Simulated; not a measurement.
## What a change of settings does to a run on Hf2Au

The cell is COD entry 1510176, as deposited and not checked against the literature; nothing was relaxed.

First run: DFT, PBE, PAW with the program's default frozen-core files, scalar-relativistic.

Command: `dft run input.yaml --threads 1 --pin off --max-ram 4096MiB --backend cpu --events-out ev --progress --plain --runs-dir out` The run took 75 s on 1 thread of Arm Neoverse V2, with other jobs on the host, peak memory 0.72 GiB.

```yaml
crystal:
  lattice:
    - [-1.61545, 1.61545, 5.80285]
    - [1.61545, -1.61545, 5.80285]
    - [1.61545, 1.61545, -5.80285]
  atoms:
    - { symbol: Hf, position: [0.34, 0.34, 0.0] }
    - { symbol: Hf, position: [0.66, 0.66, 0.0] }
    - { symbol: Au, position: [0.0, 0.0, 0.0] }
kpoints:
  mp_grid: { grid: [14, 14, 14] }
  band_path:
    path:
      - [0.0, 0.0, 0.0]
      - [0.0, 0.0, 0.5]
      - [0.25, 0.25, 0.25]
      - [0.0, 0.5, 0.0]
      - [0.0, 0.0, 0.0]
      - [0.5, 0.5, -0.5]
      - [0.2693751182, 0.7306248818, -0.2693751182]
      - [-0.2693751182, 0.2693751182, 0.2693751182]
      - [0.0, 0.0, 0.0]
    npoints: 14
scf:
  occupations: { method: fermi_dirac, width: 0.05 }
hamiltonian:
  xc: pbe
  pseudopotentials: { kind: paw }
output:
  forces: true
  stress: true
  eigenvalues: true
  efg: { contact_densities: true }
  populations: true
  bader: true
  dos: { projected: true, de: 0.2, e_range: [-14, 8] }
  write_density: true
  write_potential: true
  elf: true
  volumetric_format: npy
```

Result: converged; pressure 3.21 GPa; largest force 0.492 eV/Å; 7 SCF iterations.

Spin polarisation is left out, and whether a magnetic state lies lower isn't shown here.

No spin–orbit coupling, which matters for the heavy atoms here.

A second input differs as follows:

```diff
@@ -24,4 +24,6 @@
 scf:
   occupations: { method: fermi_dirac, width: 0.05 }
+  convergence: { dr2_threshold: -1.0e-06 }
+  max_iter: 75
 hamiltonian:
   xc: pbe
@@ -33,9 +35,3 @@
   efg: { contact_densities: true }
   populations: true
-  bader: true
-  dos: { projected: true, de: 0.2, e_range: [-14, 8] }
-  write_density: true
-  write_potential: true
-  elf: true
-  volumetric_format: npy
```

What is wrong with it, and what does the program do?

The fault is a threshold that can't be met. The run refused before any iteration. The log ends:
```
Error: invalid value for `scf.convergence.dr2_threshold`: must be finite and > 0; got -0.000001 eV
```
